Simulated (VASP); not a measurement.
Crystal: MgAl2C2.

```
Al Mg C
1.0
     3.37700    0.00000    0.00000
    -1.68850    2.92457    0.00000
     0.00000    0.00000    5.81700
Al Mg C
2 1 2
Cartesian
  1.6885 0.9749 3.6222
  0.0000 1.9497 2.1948
  0.0000 0.0000 0.0000
  1.6885 0.9749 1.5438
  0.0000 1.9497 4.2732
```

Base run:

- Program: VASP 6.6.1
- Functional: SCAN
- Potentials or basis: VASP PAW PBE potentials, release 64 (Al, Mg, C)
- Cutoff: 520 eV
- k mesh: 7 × 7 × 4
- Occupations: fermi-dirac, width 0.05 eV
- Spin: no spin polarisation

Its results: band gap on the k mesh 1.99 eV, indirect (least direct gap 2.94 eV); pressure -0.9 GPa; largest force 3.112 eV/Å.

**Question.** After a change of settings the same cell gave: band gap on the k mesh 2.06 eV, indirect (least direct gap 3.01 eV); pressure -0.1 GPa; largest force 3.121 eV/Å. Which change was it?
A. functional from SCAN to PW91; further incar settings from ALGO = Normal; EDIFF = 1e-07; NBANDS = 16 to ALGO = Fast; EDIFF = 1e-07; NBANDS = 16
B. functional from SCAN to r2SCAN
C. functional from SCAN to BLYP; further incar settings from ALGO = Normal; EDIFF = 1e-07; NBANDS = 16 to ALGO = Fast; EDIFF = 1e-07; NBANDS = 16
D. functional from SCAN to AM05; further incar settings from ALGO = Normal; EDIFF = 1e-07; NBANDS = 16 to ALGO = Fast; EDIFF = 1e-07; NBANDS = 16

**Answer.** B.

Caveats: the PAW data sets were made with another functional, which shifts forces and pressure a little.

Runs at the PBE level aren't shown here.

Cost: 10 timed runs behind this (inputs of 5 atoms) took 53 s to 4.4 min of wall time each (median 79 s), on one MPI rank of Intel Xeon Platinum 8488C (Sapphire Rapids). Among them: AM05 band structure, 69 s; PW91 band structure, 70 s; BLYP band structure, 87 s; SCAN band structure, 4.2 min; r2SCAN band structure, 4.4 min. Launch command: `mpirun -np 1 vasp_std > vasp.out`. This isn't a like-for-like benchmark. The hosts were shared with other jobs, which can slow a run.
